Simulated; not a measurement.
The system is CrSBr.

```
CELL_PARAMETERS angstrom
3.54046 0.00000 0.00000
0.00000 4.75547 0.00000
0.00000 0.00000 8.39404
ATOMIC_POSITIONS crystal
Br 0.50000 0.50000 0.33404
Br 0.00000 0.00000 0.66596
Cr 0.00000 0.50000 0.12126
Cr 0.50000 0.00000 0.87874
S 0.00000 0.00000 0.07050
S 0.50000 0.50000 0.92950
```

The cell is a database's computed one.

```yaml
Program: an electronic-structure code
Task: relaxation of cell and atoms
Functional: revPBE
Potentials_or_basis: built-in PAW
Cutoff: "420 eV (not typed: the program's choice for these potentials)"
k_mesh: 8 × 6 × 3
Occupations: fermi-dirac, width 0.05 eV
Spin: collinear spin, ferromagnetic start
Starting_moments: "[0.0, 0.0, 3.0, 3.0, 0.0, 0.0] μB"
```

At the start: volume 23.55 Å³/atom.

Q: How do energy, volume and symmetry change on relaxing?

A: It ends after 18 steps and the volume is 29.89 Å³/atom (+26.9 %); space group Pmmn (No. 59, to 0.05 Å); moment 6.00 μB per cell.

Step by step:
```csv
step,energy change (eV),largest force (eV/Å),volume (Å³)
1,0.0000,0.1216,141.33
2,-0.0588,0.1453,152.10
3,-0.0818,0.1151,156.66
4,-0.0877,0.0252,159.19
5,-0.0881,0.0031,159.17
6,-0.0881,0.0035,159.62
7,-0.1010,0.0029,159.62
8,-0.1072,0.0126,163.43
9,-0.1112,0.0270,170.09
10,-0.1110,0.0323,171.24
11,-0.1109,0.0071,171.98
12,-0.1111,0.0002,171.49
13,-0.1154,0.0005,171.49
14,-0.1160,0.0060,173.35
15,-0.1161,0.0193,178.87
16,-0.1161,0.0014,179.03
17,-0.1160,0.0004,179.34
18,-0.1176,0.0006,179.34
```

Final structure:
```
CELL_PARAMETERS angstrom
3.58319 0.00000 0.00000
0.00000 4.78241 0.00000
0.00000 0.00000 10.46533
ATOMIC_POSITIONS crystal
Br 0.50000 0.50000 0.27187
Br 0.00000 0.00000 0.72813
Cr 0.00000 0.50000 0.09914
Cr 0.50000 0.00000 0.90086
S 0.00000 0.00000 0.05376
S 0.50000 0.50000 0.94624
```

Caveat: the volume moved by over 15 %; the plane-wave basis is chosen anew once the cell has moved, so the energies of steps on either side of that aren't comparable; this functional lacks dispersion, which binds the layers, so the pressure and a relaxed spacing across them are unreliable, and here the layers came unbound; only a ferromagnetic start was run, and an antiferromagnetic order may lie lower in energy; the PAW data sets come from PBE, with cores solved anew for the run's functional, which leaves a small shift of forces and pressure.

Cost: the revPBE cell relaxation behind this (6 atoms in its input) took 5.2 min of wall time on 2 threads of Arm Neoverse V1, with a peak memory of 0.68 GiB. Command: `dft run input.yaml --threads 2 --pin off --max-ram 5120MiB --backend cpu --events-out ev --progress --plain --runs-dir out`. The host was shared, and the program was a development build.
